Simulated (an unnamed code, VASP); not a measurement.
**MgSe: VASP beside the unnamed code**

```
CELL_PARAMETERS angstrom
4.07232 -0.04221 -0.03521
-2.07272 3.56517 0.01274
-0.05685 -0.00907 6.55018
ATOMIC_POSITIONS crystal
Mg 0.66739 0.33012 0.50342
Mg 0.36185 0.67705 0.98595
Se 0.69985 0.34767 0.87797
Se 0.27090 0.64515 0.38265
```

Change from the starting cell: all atoms moved at random, cell strained at random.

Alike in both runs: task single point; functional PBEsol; k mesh 9 × 9 × 4; occupations gaussian, width 0.02 eV; no spin polarisation.

|  | VASP | unnamed code |
| --- | --- | --- |
| version | VASP 6.6.1 | unnamed code |
| potentials or method | VASP PAW PBE potentials, release 64 (Mg, Se) | scalar-relativistic, plane waves, PAW |
| plane-wave cutoff (eV) | 520 | 420 |
| valence electrons in the cell | 16 | 52 |

|  | VASP | unnamed code | unnamed code less VASP |
| --- | --- | --- | --- |
| gap on the k mesh at the Fermi level (eV) | 2.75 | 2.74 | -0.006 |
| least direct gap on the mesh (eV) | 2.75 | 2.74 | -0.006 |
| pressure (GPa) | 7.1 | 7.0 | -0.10 |
| largest component of the traceless stress (GPa) | 4.78 | 4.73 | -0.050 |
| rms of the force components (eV/Å) | 0.996 | 0.986 | -0.0105 |

Atom by atom the forces differ by 0.011 eV/Å (rms over components). The two sets of potentials don't hold the same shells in valence.

Caveats: the PAW data sets were made with another functional, which shifts forces and pressure a little (VASP).

How long it took:

- unnamed code: 100 s of wall time on 1 thread (processor not recorded), started by `dft run input.yaml --threads 1 --pin off --max-ram 1331MiB --backend cpu --events-out ev --progress --plain --runs-dir out`.

Each run was timed once on a host shared with other jobs, which can slow it. A run may also have computed things that aren't shown. The unnamed code was a development build. These times show the scale of the cost.
